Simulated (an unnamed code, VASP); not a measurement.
## MgSe: VASP beside the unnamed code

```xyz
2
Lattice="0.0000 2.7255 2.7255 2.7255 0.0000 2.7255 2.7255 2.7255 0.0000" Properties=species:S:1:pos:R:3 pbc="T T T"
Mg    0.0000    0.0000    0.0000
Se    2.7255    2.7255    3.0255
```

Change from the starting cell: all Se atoms moved -0.300 Å, as atom 2 towards its neighbour atom 1 (Mg) at 2.725 Å.

Alike in both runs: task single point; functional PBEsol; k mesh 8 × 8 × 8; occupations gaussian, width 0.05 eV; no spin polarisation.

```csv
,VASP,unnamed code
version,VASP 6.6.1,unnamed code
potentials or method,"VASP PAW PBE potentials, release 64 (Mg, Se)","scalar-relativistic, plane waves, PAW"
plane-wave cutoff (eV),520,420
valence electrons in the cell,8,26
```

VASP gave:

| Quantity | Value |
| --- | --- |
| gap on the k mesh at the Fermi level (eV) | 1.80 |
| least direct gap on the mesh (eV) | 2.50 |
| pressure (GPa) | 2.4 |
| largest component of the traceless stress (GPa) | 6.13 |
| rms of the force components (eV/Å) | 0.653 |

Q: What did the unnamed code give for the same quantities?

A: gap on the k mesh at the Fermi level (eV): 1.81; least direct gap on the mesh (eV): 2.49; pressure (GPa): 2.4; largest component of the traceless stress (GPa): 6.09; rms of the force components (eV/Å): 0.648.

Atom by atom the forces differ by 0.005 eV/Å (rms over components). The two sets of potentials don't hold the same shells in valence.

Caveats: the PAW data sets were made with another functional, which shifts forces and pressure a little (VASP). A k mesh can miss the band edges.

Run times:

- unnamed code: 2.7 s of wall time on 1 thread (processor not recorded), started by `dft run input.yaml --threads 1 --pin off --max-ram 1228MiB --backend cpu --events-out ev --progress --plain --runs-dir out`.

Each run was timed once on a host shared with other jobs, which can slow it. A time includes anything else that the run computed. The unnamed code was a development build.
